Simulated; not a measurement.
input.yaml

```yaml
crystal:
  lattice:
    - [0.000153, -4.892813, -5.824691]
    - [-0.000198, -4.899252, 5.830058]
    - [-7.098948, 4.895999, -0.002464]
  atoms:
    - { symbol: Co, position: [0.8522891225, 0.8564243009, 0.9957634608] }
    - { symbol: Co, position: [0.3423775747, 0.3448101168, 0.9998945783] }
    - { symbol: Co, position: [0.5921898684, 0.5946921351, 0.499673543] }
    - { symbol: Co, position: [0.1063733751, 0.1104145086, 0.5039486841] }
    - { symbol: Co, position: [0.0413667689, 0.5240850039, 0.2499440048] }
    - { symbol: Co, position: [0.5205305629, 0.0191013748, 0.2498420527] }
    - { symbol: Co, position: [0.7702746277, 0.2687287647, 0.7480387333] }
    - { symbol: Co, position: [0.2720492369, 0.7706854539, 0.7517188842] }
    - { symbol: Sb, position: [0.5520146117, 0.9128868729, 0.497772969] }
    - { symbol: Sb, position: [0.0422554369, 0.4179306736, 0.4935435081] }
    - { symbol: Sb, position: [0.3042115123, 0.6649624363, 0.0018823184] }
    - { symbol: Sb, position: [0.7985998466, 0.174357842, 0.0063147137] }
    - { symbol: Sb, position: [0.2059028258, 0.0758373686, 0.2498997924] }
    - { symbol: Sb, position: [0.4638593958, 0.3352708303, 0.7610801495] }
    - { symbol: Sb, position: [0.9525945546, 0.8240578798, 0.7386086008] }
    - { symbol: S, position: [0.9525449099, 0.5921647919, 0.999988737] }
    - { symbol: S, position: [0.4532275122, 0.0946356033, 0.0037875501] }
    - { symbol: S, position: [0.6992560223, 0.3406265068, 0.4958487166] }
    - { symbol: S, position: [0.2022435336, 0.841949262, 0.4996250793] }
    - { symbol: S, position: [0.2923097527, 0.4233595889, 0.2498208927] }
    - { symbol: S, position: [0.7869617555, 0.9260449681, 0.2499288885] }
    - { symbol: S, position: [0.0338118047, 0.174436785, 0.7495310775] }
    - { symbol: S, position: [0.5341582018, 0.674796126, 0.7502629178] }
basis:
  ecutwfc: 420
kpoints:
  mp_grid: { grid: [4, 5, 5] }
hamiltonian:
  xc: pbe
scf:
  occupations: { method: gaussian, width: 0.1 }
  n_extra_bands: 11
output:
  forces: true
  stress: true
  eigenvalues: true
  populations: true
  dos:
    method: { smearing: { sigma: 0.1, scheme: gaussian } }
    projected: true
    de: 0.02
```

Launched with
```bash
dft run input.yaml --threads 4 --pin off --max-ram 9216MiB --backend cpu --events-out ev --progress --plain --runs-dir out
```

The calculation used DFT PBE, scalar-relativistic, plane waves, PAW.

Part of what the program printed, abridged (final results; tables in files aren't shown):

```
SCF 1 converged in 10 iterations: F = -93623.477555 eV  dr2 = 4.53e-8
SCF converged after 10 iterations
Free energy (F): -93623.477555 eV
Harris-Foulkes:  -93623.477555 eV  (|F-HF|=3.14e-8)
Internal energy: -93623.423620 eV  (E = F + TS)
E sigma→0 (E₀):  -93623.450587 eV
Entropy (-TS):   -0.053935 eV (-2.345 meV/atom)
Fermi energy:    12.077649 eV
--- Per-component energies (eV) ---
  E_band       = -3544.918849
  E_kinetic    = 5957.668607
  E_local      = -43238.863283  (includes V_loc(G=0)·N_el)
  E_nonlocal   = 6426.326500
  E_hartree    = 18892.771534
  E_xc         = -3023.264635
  E_vxc        = -3023.492617  (∫ρ·V_xc dr)
  E_paw        = -48975.064819  (= ΣΔE_a)
  E_vpaw       = -7452.073691  (= ΣTr[D̂ρ^β])
  E_aug_tail   = 0.000628  (compensation charges beyond the density's cutoff)
  E_ewald      = -29662.998152
  E_smearing   = -0.053935  (= −TS)
--- Forces (eV/Å), atoms counted from 1 ---
  atom   1  Co     0.04005163     0.02442903    -0.02529563
  atom   2  Co     0.06398587     0.01126411     0.05629482
  atom   3  Co    -0.07324068     0.00468110     0.04943091
  atom   4  Co    -0.04536102     0.02095683    -0.01560019
  atom   5  Co     0.00435589     0.03090609     0.01573913
  atom   6  Co    -0.00070599    -0.08420161     0.02466356
  atom   7  Co    -0.02495592    -0.00323324     0.02235799
  atom   8  Co     0.02657383    -0.00307726     0.01051232
  atom   9  Sb     0.00561807     0.02948817     0.00717392
  atom  10  Sb     0.04442725     0.02694230     0.03520964
  atom  11  Sb    -0.00998500     0.03396300     0.01094889
  atom  12  Sb    -0.04225333     0.02446548     0.03193686
  atom  13  Sb     0.00623799    -0.03514512     0.00728460
  atom  14  Sb     0.00493566    -0.02773804     0.00134348
  atom  15  Sb    -0.00402143    -0.02284314     0.00569958
  atom  16  S      0.00054047    -0.03335601    -0.01317456
  atom  17  S     -0.01768391    -0.00482558    -0.04906387
  atom  18  S      0.01601542    -0.00675042    -0.04806078
  atom  19  S     -0.00408733    -0.03733855    -0.01412956
  atom  20  S     -0.00007300    -0.02972728    -0.06216236
  atom  21  S      0.00325019     0.03201545    -0.00783973
  atom  22  S      0.01191889     0.02590303    -0.02306147
  atom  23  S     -0.00554382     0.02320962    -0.02016742
--- Stress (GPa, compression-positive) ---
       -0.462802       0.001639      -0.000608
        0.001639       0.002714      -0.099522
       -0.000608      -0.099522       0.097333
  P = ⅓ Tr σ = -0.1209 GPa (-1.209 kbar)
--- Band table (eV; the first three rows and the last of 51) ---
  k-point 0: bands = ["-82.6948", "-82.6712", "-82.6708", "-82.6651", "-82.6632", "-82.5778", "-82.5762", "-82.5449", "-46.0538", "-46.0533", "-46.0467", "-46.0106", "-46.0036", "-46.0014", "-45.9929", "-45.9913", "-45.9897", "-45.9861", "-45.9845", "-45.9679", "-45.9675", "-45.9578", "-45.9525", "-45.9509", "-45.9280", "-45.9258", "-45.9254", "-45.9254", "-45.8327", "-45.7675", "-45.7503", "-45.7479", "-17.1272", "-17.1182", "-17.1136", "-17.1043", "-17.1009", "-17.0966", "-17.0933", "-17.0890", "-17.0875", "-17.0827", "-17.0794", "-17.0643", "-17.0630", "-17.0585", "-17.0490", "-17.0478", "-17.0432", "-17.0374", "-17.0337", "-17.0295", "-17.0227", "-16.9857", "-16.9842", "-16.9809", "-16.9 ...
  k-point 1: bands = ["-82.6948", "-82.6712", "-82.6708", "-82.6651", "-82.6632", "-82.5778", "-82.5761", "-82.5449", "-46.0538", "-46.0533", "-46.0467", "-46.0106", "-46.0036", "-46.0014", "-45.9929", "-45.9912", "-45.9897", "-45.9861", "-45.9845", "-45.9679", "-45.9675", "-45.9578", "-45.9525", "-45.9509", "-45.9280", "-45.9258", "-45.9254", "-45.9254", "-45.8327", "-45.7675", "-45.7503", "-45.7479", "-17.1268", "-17.1193", "-17.1126", "-17.1048", "-17.1022", "-17.0960", "-17.0932", "-17.0900", "-17.0853", "-17.0832", "-17.0793", "-17.0660", "-17.0597", "-17.0579", "-17.0501", "-17.0482", "-17.0443", "-17.0372", "-17.0332", "-17.0298", "-17.0228", "-16.9853", "-16.9825", "-16.9812", "-16.9 ...
  k-point 2: bands = ["-82.6948", "-82.6712", "-82.6708", "-82.6651", "-82.6631", "-82.5778", "-82.5761", "-82.5449", "-46.0538", "-46.0533", "-46.0467", "-46.0106", "-46.0036", "-46.0014", "-45.9929", "-45.9912", "-45.9897", "-45.9861", "-45.9845", "-45.9679", "-45.9675", "-45.9578", "-45.9525", "-45.9509", "-45.9280", "-45.9258", "-45.9254", "-45.9254", "-45.8327", "-45.7675", "-45.7503", "-45.7479", "-17.1270", "-17.1186", "-17.1130", "-17.1051", "-17.1038", "-17.0950", "-17.0936", "-17.0903", "-17.0849", "-17.0818", "-17.0799", "-17.0664", "-17.0571", "-17.0553", "-17.0520", "-17.0491", "-17.0466", "-17.0370", "-17.0324", "-17.0304", "-17.0230", "-16.9852", "-16.9835", "-16.9817", "-16.9 ...
  k-point 50: bands = ["-82.6948", "-82.6712", "-82.6708", "-82.6651", "-82.6631", "-82.5778", "-82.5761", "-82.5449", "-46.0538", "-46.0533", "-46.0467", "-46.0106", "-46.0036", "-46.0014", "-45.9929", "-45.9913", "-45.9897", "-45.9861", "-45.9845", "-45.9679", "-45.9675", "-45.9578", "-45.9525", "-45.9509", "-45.9280", "-45.9258", "-45.9254", "-45.9254", "-45.8327", "-45.7675", "-45.7503", "-45.7479", "-17.1268", "-17.1194", "-17.1125", "-17.1049", "-17.1024", "-17.0957", "-17.0933", "-17.0903", "-17.0849", "-17.0833", "-17.0795", "-17.0663", "-17.0590", "-17.0568", "-17.0507", "-17.0484", "-17.0450", "-17.0374", "-17.0328", "-17.0303", "-17.0223", "-16.9852", "-16.9826", "-16.9805", "-16. ...
--- Löwdin populations: 23 sites ---
  site symbol q [e]
     0     Co     16.6175
     1     Co     16.6036
     2     Co     16.6036
     3     Co     16.6174
     4     Co     16.5912
     5     Co     16.6154
     6     Co     16.6284
     7     Co     16.6286
     8     Sb     14.7651
     9     Sb     14.7675
    10     Sb     14.7651
    11     Sb     14.7675
    12     Sb     14.7783
    13     Sb     14.8101
    14     Sb     14.8099
    15      S      6.3146
    16      S      6.2803
    17      S      6.2806
    18      S      6.3139
    19      S      6.1799
    20      S      6.3815
    21      S      6.2336
    22      S      6.2343
  spilling = 0.008346 (of n_electrons = 289.000000)
```

The run converged.

Time: 3.5 min on 4 threads of Arm Neoverse V1 (shared host), peak memory 3 GiB.

 Spin polarisation was left out, and a magnetic state may lie lower.